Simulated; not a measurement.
SrHI (started from an entry of an open crystallographic database) with hydrogen sites as listed at its r2SCAN+rVV10 geometry, run in a plane-wave code at 4 levels of theory. (Simulation; no magnetic order is allowed.)

The LDA input:
```yaml
crystal:
  lattice:
    - [4.3028067699, 0.0, 0.0]
    - [0.0, 4.3028067699, 0.0]
    - [0.0, 0.0, 8.3746356367]
  atoms:
    - { symbol: Sr, position: [0.0, 0.5, 0.1551267743] }
    - { symbol: Sr, position: [0.5, 0.0, 0.8448732257] }
    - { symbol: H, position: [0.0, 0.0, 0.0] }
    - { symbol: H, position: [0.5, 0.5, 0.0] }
    - { symbol: I, position: [0.0, 0.5, 0.6677424686] }
    - { symbol: I, position: [0.5, 0.0, 0.3322575314] }
kpoints:
  mp_grid: { grid: [6, 6, 4] }
  band_path:
    path:
      - [0.0, 0.0, 0.0]
      - [0.0, 0.5, 0.0]
      - [0.5, 0.5, 0.0]
      - [0.0, 0.0, 0.5]
      - [0.0, 0.5, 0.5]
      - [0.5, 0.5, 0.5]
    npoints: 1
hamiltonian:
  xc: lda
scf:
  occupations: { method: fixed }
  n_extra_bands: 5
output:
  forces: true
  stress: true
  eigenvalues: true
```

Main results, then, where recorded, the levels near the gap in eV from the Fermi energy (columns number the bands from 0), one row a point of the path (Γ, X, M, Z, R, A):
```
Crystal: 6 atoms, lattice volume = 155.049 Å³
Symmetry: 16 space group operations
Space group: P4/nmm (ITA 129)
```
```
Basis set: ecut = 420 eV, 3027 PW (Γ)
Bands: 33, of which v1, the nominal top of the filled ones, is band 28 counted from 1 (27 counted from 0)
k-points: 30 of 144
Free energy (F): -21638.969696 eV
Fermi energy:    5.788663 eV
--- Forces (eV/Å), atoms counted from 1 ---
  atom   1  Sr      0.00000      0.00000    -0.01923
  atom   2  Sr      0.00000      0.00000      0.01923
  atom   3  H       0.00000      0.00000      0.00000
  atom   4  H       0.00000      0.00000      0.00000
  atom   5  I       0.00000      0.00000      0.14062
  atom   6  I       0.00000      0.00000    -0.14062
--- Stress (GPa, compression-positive) ---
       -2.429438       0.000000       0.000000
        0.000000      -2.429438       0.000000
        0.000000       0.000000      -1.879685
  P = ⅓ Tr σ = -2.2462 GPa (-22.462 kbar)
```
```tsv
band_25	band_26	band_27	band_28	band_29	band_30
-1.200	-0.849	-0.849	3.255	3.414	4.518
-1.164	-0.505	-0.505	3.661	3.661	4.425
-1.759	-1.409	-1.409	2.888	2.888	6.172
-0.814	-0.814	0.000	3.062	3.646	4.298
-1.242	-1.168	-1.168	4.231	4.231	4.714
-1.861	-1.354	-1.354	4.100	4.100	4.568
```

The LDA gap is indirect, 2.89 eV (Z to M), below the direct gap of 3.06 eV at Z.

PBE+SOC. Against the first input these blocks differ (the band path and keys that only write files left aside):
```yaml
hamiltonian:
  xc: pbe
scf:
  occupations: { method: fixed }
  n_extra_bands: 10
magnetization:
  noncollinear: true
  spin_orbit: true
```

```
Basis set: ecut = 420 eV, 3027 PW (Γ)
Bands: 66, of which v1, the nominal top of the filled ones, is band 56 counted from 1 (55 counted from 0)
k-points: 30 of 144
Free energy (F): -22160.333260 eV
Fermi energy:    6.163434 eV
--- Forces (eV/Å), atoms counted from 1 ---
  atom   1  Sr      0.00000      0.00000    -0.05492
  atom   2  Sr      0.00000      0.00000      0.05492
  atom   3  H       0.00000      0.00000      0.00000
  atom   4  H       0.00000      0.00000      0.00000
  atom   5  I       0.00000      0.00000      0.00188
  atom   6  I       0.00000      0.00000    -0.00188
--- Stress (GPa, compression-positive) ---
        0.934590       0.000000       0.000000
        0.000000       0.934590       0.000000
        0.000000       0.000000       1.055898
  P = ⅓ Tr σ = 0.9750 GPa (9.750 kbar)
```
```tsv
band_50	band_51	band_52	band_53	band_54	band_55	band_56	band_57	band_58	band_59	band_60	band_61
-1.168	-1.168	-1.019	-1.019	-0.627	-0.627	3.293	3.293	3.491	3.491	4.534	4.534
-1.308	-1.308	-0.555	-0.555	-0.555	-0.555	3.725	3.725	3.725	3.725	4.457	4.457
-1.680	-1.680	-1.577	-1.577	-1.577	-1.577	3.006	3.006	3.006	3.006	6.198	6.198
-1.225	-1.225	-0.589	-0.589	0.000	0.000	3.100	3.100	3.812	3.812	4.389	4.389
-1.327	-1.327	-1.053	-1.053	-1.053	-1.053	4.274	4.274	4.274	4.274	4.743	4.743
-1.796	-1.796	-1.493	-1.493	-1.493	-1.493	4.187	4.187	4.187	4.187	4.658	4.658
```

With PBE+SOC the valence top lies at Z and the conduction bottom at M, 3.01 eV higher; the smallest vertical gap, at Z, is 3.10 eV. The mean pressure at these positions is +0.98 GPa, compression counted positive.

PBE0. Against the first input these blocks differ (the band path and keys that only write files left aside):
```yaml
kpoints:
  mp_grid: { grid: [4, 4, 2] }
hamiltonian:
  xc: pbe0
```

```
Basis set: ecut = 420 eV, 3027 PW (Γ)
Bands: 33, of which v1, the nominal top of the filled ones, is band 28 counted from 1 (27 counted from 0)
k-points: 12 of 32
Exchange kernel: α = 0.2500, full range, Wigner–Seitz truncation, v(0) = 9969.0622 eV·Å³, q-mesh 4×4×2
hybrid outer 1: dexx = +1.437e-2 eV, tail = 2.46e-5 eV
hybrid outer 2: dexx = +8.484e-7 eV, tail = 1.57e-8 eV, Δε = 3.59e-3 eV, ΔF = 6.07e-3 eV/Å
Free energy (F): -22166.018219 eV
Fermi energy:    5.033753 eV
--- Forces (eV/Å), atoms counted from 1 ---
  atom   1  Sr      0.00000      0.00000    -0.01663
  atom   2  Sr      0.00000      0.00000      0.01663
  atom   3  H       0.00000      0.00000      0.00000
  atom   4  H       0.00000      0.00000      0.00000
  atom   5  I       0.00000      0.00000      0.03879
  atom   6  I       0.00000      0.00000    -0.03879
--- Stress (GPa, compression-positive) ---
        0.557414       0.000000       0.000000
        0.000000       0.557414       0.000000
        0.000000       0.000000       0.707246
  P = ⅓ Tr σ = 0.6074 GPa (6.074 kbar)
```
```tsv
band_25	band_26	band_27	band_28	band_29	band_30
-1.290	-0.856	-0.856	5.130	5.305	6.516
-1.182	-0.559	-0.559	5.593	5.593	6.412
-1.821	-1.700	-1.700	4.786	4.786	8.212
-0.822	-0.822	0.000	4.898	5.653	6.225
-1.342	-1.185	-1.185	6.189	6.189	6.741
-1.907	-1.586	-1.586	6.058	6.058	6.497
```

PBE0 gives an indirect gap of 4.79 eV, from Z to M; the least direct gap is 4.90 eV at Z. The mean pressure at these positions is +0.6 GPa, compression counted positive. The stress of a hybrid is loosely converged here.

Hartree-Fock. Against the first input these blocks differ (the band path and keys that only write files left aside):
```yaml
kpoints:
  mp_grid: { grid: [4, 4, 2] }
hamiltonian:
  xc: hf
```

```
Basis set: ecut = 420 eV, 3027 PW (Γ)
Bands: 33, of which v1, the nominal top of the filled ones, is band 28 counted from 1 (27 counted from 0)
k-points: 12 of 32
Exchange kernel: α = 1.0000, full range, Wigner–Seitz truncation, v(0) = 9969.0622 eV·Å³, q-mesh 4×4×2
hybrid outer 1: dexx = +6.476e-1 eV, tail = 3.64e-3 eV
hybrid outer 2: dexx = +3.372e-4 eV, tail = 2.25e-5 eV, Δε = 5.68e-2 eV, ΔF = 6.48e-2 eV/Å
hybrid outer 3: dexx = +2.060e-6 eV, tail = 2.73e-7 eV, Δε = 1.23e-3 eV, ΔF = 4.65e-3 eV/Å
hybrid outer 4: dexx = +2.047e-8 eV, tail = 3.24e-9 eV, Δε = 1.70e-4 eV, ΔF = 5.81e-4 eV/Å
Free energy (F): -21945.678824 eV
Fermi energy:    3.134154 eV
--- Forces (eV/Å), atoms counted from 1 ---
  atom   1  Sr      0.00000      0.00000      0.06721
  atom   2  Sr      0.00000      0.00000    -0.06721
  atom   3  H       0.00000      0.00000      0.00000
  atom   4  H       0.00000      0.00000      0.00000
  atom   5  I       0.00000      0.00000    -0.14741
  atom   6  I       0.00000      0.00000      0.14741
--- Stress (GPa, compression-positive) ---
        5.074288       0.000000       0.000000
        0.000000       5.074288       0.000000
        0.000000       0.000000       4.900340
  P = ⅓ Tr σ = 5.0163 GPa (50.163 kbar)
```
```tsv
band_25	band_26	band_27	band_28	band_29	band_30
-1.543	-0.850	-0.850	10.737	10.753	12.021
-1.225	-0.711	-0.711	11.262	11.262	12.151
-2.437	-2.003	-2.003	10.253	10.253	13.911
-0.818	-0.818	0.000	10.389	11.442	11.680
-1.499	-1.227	-1.227	11.928	11.928	12.763
-2.078	-2.069	-2.069	11.762	11.762	12.038
```

Hartree-Fock gives an indirect gap of 10.25 eV, from Z to M; the least direct gap is 10.39 eV at Z. The mean pressure at these positions is +5.0 GPa, compression counted positive. The stress of a hybrid is loosely converged here.

Small level splittings and stresses of the hybrids carry the error of their coarser meshes.

Totals of different functionals, or with and without spin-orbit coupling, can't be compared.

Only the levels marked +SOC include spin-orbit coupling.

The meshes of the hybrids are coarse, so their gaps aren't converged to the digits shown.

Time and hardware: 7 timed runs behind this (inputs of 6 atoms) needed 3.7 to 63 s of wall time each (median 26 s), on 2 threads of AMD EPYC 7R13 (Zen 3), plus one NVIDIA H100 GPU for 3 of the runs. Among them: LDA single point, 3.7 s on 2 threads; PBE band structure, 6.6 s on 2 threads; PBE0 single point, 34 s on one NVIDIA H100 GPU, with 2 threads; r2SCAN+rVV10 relaxation, 63 s on 2 threads. Launch command of the longest: `dft run input.yaml --threads 2 --pin off --max-ram 20275MiB --backend cpu --events-out ev --progress --plain --runs-dir out`. Each time covers all that its run computed. The hosts were shared with other jobs. The program was a development build.
